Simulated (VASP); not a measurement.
Set up this calculation in VASP 6.6.1, as the native input.

* Task: relaxation of cell and atoms
* Functional: PBE
* Potentials or basis: VASP PAW PBE potentials, release 64 (Al, O)
* Cutoff: 600 eV
* k mesh: 5 × 5 × 5
* Occupations: fermi-dirac, width 0.05 eV
* Spin: no spin polarisation
* Target pressure: 20 GPa
* Further INCAR settings: ALGO = Normal; EDIFF = 1e-06; IBRION = 2; EDIFFG = -0.01; NSW = 40; ISIF = 3
* Target pressure: 20 GPa

The structure of Al2O3 lies in POSCAR:

```
Al2O3
1.0
    2.3988000139      1.3849478338      4.4627087000
   -2.3988000139      1.3849478338      4.4627087000
    0.0000000000     -2.7698956675      4.4627087000
Al O
4 6
Direct
    0.6931981500      0.6931981500      0.6931981500
    0.3068018500      0.3068018500      0.3068018500
    0.5000000000      0.5000000000      0.5000000000
    0.0000000000      0.0000000000      0.0000000000
    0.1079725200      0.3960377100      0.7203614700
    0.2796385300      0.8920274800      0.6039622900
    0.6039622900      0.2796385300      0.8920274800
    0.3960377100      0.7203614700      0.1079725200
    0.7203614700      0.1079725200      0.3960377100
    0.8920274800      0.6039622900      0.2796385300
```

Measurements of this composition are mostly on another form, of space group No. 167.

The input as run:

INCAR

```
PREC = Accurate
ENCUT = 600
EDIFF = 1E-6
ISMEAR = -1
SIGMA = 0.05
LREAL = F
LASPH = T
NELM = 60
ALGO = Normal
ISIF = 3
LWAVE = F
LCHARG = F
GGA = PE
IBRION = 2
NSW = 40
EDIFFG = -0.01
PSTRESS = 200
```

KPOINTS

```
regular mesh
0
Gamma
  5 5 5
```

Potentials or basis: VASP PAW PBE potentials, release 64 (Al, O).

Command:

```bash
$ cat potpaw_PBE.64/Al/POTCAR potpaw_PBE.64/O/POTCAR > POTCAR
$ mpirun -np 1 vasp_std > vasp.out
```

Results of the run:

The relaxed volume is 8.41 Å³/atom and the relaxed cell is a = 5.128 Å, b = 5.128 Å, c = 5.128 Å, α = 54.92°, β = 54.92°, γ = 54.92°. The space group after relaxing (to 0.05 Å) is R-3 (No. 148), the energy change on relaxing (the enthalpy is what falls) is +38.6 meV/atom and the ionic steps are 10. The pressure after relaxing is 20.1 GPa and the largest force after relaxing is 0.005 eV/Å. The band gap on the k mesh is 6.55 eV, direct.

Caveat: the cell is relaxed towards a set pressure, so the enthalpy falls and the energy may rise.

Run time: 4.4 min on 1 thread of Intel(R) Xeon(R) 6975P-C (Granite Rapids), with other jobs on the host, peak memory 0.29 GiB.
